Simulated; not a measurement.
## MnRh: the effect of functional

MnRh:

```
CELL_PARAMETERS angstrom
3.08406 0.00000 0.00000
0.00000 3.08406 0.00000
0.00000 0.00000 3.08406
ATOMIC_POSITIONS crystal
Rh 0.50000 0.50000 0.50000
Mn 0.00000 0.00000 0.00000
```

The cell isn't the ideal one: volume scaled by 1.04.

Alike in all runs:

| Quantity | Value |
| --- | --- |
| Program | unnamed code |
| Task | single point |
| Potentials or basis | all-electron LAPW, scalar-relativistic |
| Cutoff | 269 eV (chosen from the basis error) |
| Basis error allowed | 0.001 eV/atom |
| k mesh | 9 × 9 × 9 |
| Occupations | fermi-dirac, width 0.05 eV |
| Spin | collinear spin, ferromagnetic start |
| Starting moments | [0.6, 4.0] μB |

```csv
functional,pressure (GPa),moment (μB)
LDA,?,?
PBEsol,-15.8,4.09
r2SCAN,-9.3,4.22
```

Problem. What does the run with functional LDA give?

Solution. Pressure -21.6 GPa; moment 4.09 μB.

Cost: 3 timed runs behind this (inputs of 2 atoms) took 13 to 33 s of wall time each, on 2 threads of Intel Xeon Platinum 8375C (Ice Lake). The hosts were shared with other jobs. The program was a development build.
